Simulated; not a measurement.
The system is Cr.

```
Cr
1.0
    -0.01743    1.81563    1.81066
     1.83101   -0.01704    1.81027
     1.85590    1.84013   -0.04193
Cr
1
Direct
  0.00000 0.00000 0.00000
```

This isn't the form of Cr at room conditions, which is bcc.

The cell isn't the ideal one: cell sheared at random, sigma 0.01, atoms nudged by 0.01 Å.

Base run:

| Property | Result |
| --- | --- |
| Program | unnamed code |
| Functional | PBE |
| Potentials or basis | built-in PAW |
| Cutoff | 420 eV (not typed: the program's choice for these potentials) |
| k mesh | 10 × 10 × 10 |
| Occupations | fermi-dirac, width 0.05 eV |
| Spin | collinear spin, ferromagnetic start |
| Starting moments | [3.0] μB |
| Fixed moment | 3 μB |

Its results: pressure 32.8 GPa; site moments Cr +2.63 μB.

**Question.** The run is repeated on the same cell with these changes: fixed moment from 3 μB to 6 μB; moments at the start from [3.0] to [6.0]. What comes out?

**Answer.** Pressure 159.5 GPa; site moments Cr +4.75 μB.

Caveats: the pressure on the cell as given is tens of GPa; the total moment is fixed, so each spin has its own Fermi level; the thresholds are loose for stress.

Of two timed runs behind this (PBE single point), the shorter took 4.9 s of wall time and the longer 5.4 s, on 2 threads of Arm Neoverse V2. Launch command: `dft run input.yaml --threads 2 --pin off --max-ram 5632MiB --backend cpu --events-out ev --progress --plain --runs-dir out`. The hosts were shared, and the program was a development build.
